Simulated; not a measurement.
KRb2InF6: relaxation

input.yaml:

```yaml
crystal:
  lattice:
    - [0.0, 6.37521, 0.0]
    - [6.37521, 0.0, 0.0]
    - [3.187605, 3.187605, -4.517865]
  atoms:
    - { symbol: In, position: [0.0, 0.0, 0.0] }
    - { symbol: K, position: [0.5, 0.5, 0.0] }
    - { symbol: Rb, position: [0.75, 0.25, 0.5] }
    - { symbol: Rb, position: [0.25, 0.75, 0.5] }
    - { symbol: F, position: [0.261, 0.807, 0.0] }
    - { symbol: F, position: [0.807, 0.739, 0.0] }
    - { symbol: F, position: [0.739, 0.193, 0.0] }
    - { symbol: F, position: [0.193, 0.261, 0.0] }
    - { symbol: F, position: [0.214, 0.214, 0.572] }
    - { symbol: F, position: [0.786, 0.786, 0.428] }
  symmetry: { tolerance: 0.0003 }
kpoints:
  mp_grid: { grid: [4, 4, 4], shift: [0, 0, 0] }
magnetization:
  spin_polarized: false
scf:
  occupations: { method: fermi_dirac }
  lower_state_search: "off"
hamiltonian:
  pseudopotentials: { kind: paw }
  xc: pbe
basis:
  ecutwfc: 420
  fft_grid_basis: typed
relax:
  max_steps: 60
output:
  forces: true
  stress: true
  eigenvalues: true
  bader: false
  populations: true
  elf: true
  write_potential: true
  volumetric_format: npy
  dos:
    e_range: [-12, 8]
    de: 0.05
    projected: { site_lists: { F: [F], In: [In], K: [K], Rb: [Rb] } }
  write_density: true
checkpoint:
  read: saved_state
```

Launch command:

```bash
dft run input.yaml --threads 2 --pin off --max-ram 2560MiB --backend cpu --events-out ev --progress --plain --runs-dir out
```

Origin of the cell: a database entry, scaled a little.

The smearing width isn't typed, so it takes its default of 0.1 eV.

The saved state is a converged single point of the same cell.

Steps:

```csv
step,ΔF (meV/atom),max force component (eV/Å),SCF iterations,step was
1,0.0,2.746,5,accepted
2,-36.8,0.611,5,accepted
3,-43.2,0.136,5,accepted
4,-44.9,0.107,7,accepted
5,-45.0,0.009,5,accepted
6,-45.0,0.009,2,accepted
```

The starting structure.

Space group I4/m (No. 87); the run's cell has a = 6.375 Å, b = 6.375 Å, c = 6.382 Å, α = 60.04°, β = 60.04°, γ = 90.00°. Shortest distances: F–In 1.93 Å, F–K 2.48 Å, F–F 2.83 Å, F–Rb 2.99 Å.

The relaxed structure.

Space group I4/m (No. 87); the run's cell has a = 6.375 Å, b = 6.375 Å, c = 6.382 Å, α = 60.04°, β = 60.04°, γ = 90.00°. Shortest distances: F–In 2.08 Å, F–K 2.44 Å, F–Rb 2.84 Å, F–F 2.95 Å.

```xyz
10
Lattice="0.0000 6.3752 0.0000 6.3752 0.0000 0.0000 3.1876 3.1876 -4.5179" Properties=species:S:1:pos:R:3 pbc="T T T"
In    0.0000    0.0000    0.0000
K     3.1876    3.1876    0.0000
Rb    3.1876    6.3752   -2.2589
Rb    6.3752    3.1876   -2.2589
F     5.3281    1.8182    0.0000
F     4.5570    5.3281    0.0000
F     1.0471    4.5570    0.0000
F     1.8182    1.0471    0.0000
F     3.1876    3.1876   -2.4418
F     6.3752    6.3752   -2.0761
```

```
Free energy lowered by  : 45.0 meV/atom
Final pressure          : 3.05 GPa
Relaxation steps listed : 6
Gap on the mesh         : 5.60 eV
```

Caveats: the SCF threshold is looser than advised for a stress; the relaxation held the start's symmetry, so the end may be a saddle point.

The run took 18 s on 2 threads of AMD EPYC 7B13 (Zen 3), on a shared host, peak memory 0.61 GiB, from a saved density.
